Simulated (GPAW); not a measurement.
Write an ASE script for GPAW 26.7.0 that does the following.

| Quantity | Value |
| --- | --- |
| Task | relaxation of cell and atoms |
| Functional | PBEsol |
| Potentials or basis | PAW data sets generated in the run's folder for this functional |
| Cutoff | 800 eV |
| Basis | pw |
| k mesh | 9 × 9 × 9 |
| Occupations | fermi-dirac, width 0.05 eV |
| Spin | collinear spin, ferromagnetic start |
| Starting moments | [2.0, 0.0] μB |
| Target pressure | 20 GPa |
| Maxiter | 150 |
| Optimizer | BFGS |
| Fmax | 0.02 eV/Å |
| Max steps | 60 |
| Target pressure | 20 GPa |
| Convergence | density=1e-05 forces=0.0001 |

The system is CoO.

```
Co O
1.0
     0.00000    2.13150    2.13150
     2.13150    0.00000    2.13150
     2.13150    2.13150    0.00000
Co O
1 1
Cartesian
  0.0000 0.0000 0.0000
  2.1315 2.1315 2.1315
```

One way to write it, as run:

run.py

```python
from ase import Atoms
from ase.filters import FrechetCellFilter
from ase.io import write
from ase.optimize import BFGS
from ase.units import GPa
from gpaw import GPAW, PW, setup_paths

setup_paths.insert(0, '.')

atoms = Atoms(['Co', 'O'],
              cell=[[0.0, 2.1315, 2.1315],
                    [2.1315, 0.0, 2.1315],
                    [2.1315, 2.1315, 0.0]],
              scaled_positions=[[0.0, 0.0, 0.0],
                                [0.5, 0.5, 0.5]],
              pbc=True)
atoms.set_initial_magnetic_moments([2.0, 0.0])

calc = GPAW(mode=PW(800),
            xc='PBEsol',
            kpts={'size': (9, 9, 9), 'gamma': True},
            occupations={'name': 'fermi-dirac', 'width': 0.05},
            nbands=17,
            convergence={'density': 1e-05, 'forces': 0.0001},
            maxiter=150,
            txt='gpaw.txt')
atoms.calc = calc
opt = BFGS(FrechetCellFilter(atoms, scalar_pressure=20 * GPa), trajectory='relax.traj', logfile='-')
done = opt.run(fmax=0.02, steps=60)
calc.write('gs.gpw')
write('result.traj', atoms)
print('Converged:', done)
print('Cell:', atoms.cell.cellpar().round(4))
print('Volume:', round(atoms.get_volume(), 4))
print(atoms.get_scaled_positions().round(5))
```

Potentials or basis: PAW data sets generated in the run's folder for this functional, pw.

Command:

```console
$ gpaw-setup -f PBEsol Co O
$ OMP_NUM_THREADS=1 python run.py
```

It gave:

```
Relaxed volume                                         : 8.20 Å³/atom
Relaxed cell                                           : a = 2.852 Å, b = 2.852 Å, c = 2.852 Å, α = 60.00°, β = 60.00°, γ = 60.00°
Space group after relaxing (to 0.05 Å)                 : Fm-3m (No. 225)
Energy change on relaxing (the enthalpy is what falls) : +42.1 meV/atom
Ionic steps                                            : 4
Pressure after relaxing                                : 19.8 GPa
Band gap on the k mesh                                 : none (metal or under the smearing width)
Net moment                                             : 2.06 μB per cell
Site moments                                           : Co +1.84; O +0.12 μB
```

Caveat: each step starts from the last one's moments, so a moment once lost doesn't come back; the real-space grid changes only in steps as the cell moves; the volume moved by over 15 % at a fixed basis, so the end points are rough; a cell with one magnetic atom can't hold antiferromagnetic order, which such compounds often take; semilocal functionals often make such compounds metallic where correlation or magnetic order opens a gap, which also shifts bond lengths.

Run time: 110 s on 1 thread of Intel(R) Xeon(R) Platinum 8259CL CPU @ 2.50GHz (Skylake/Cascade Lake), on a shared host, peak memory 0.24 GiB.
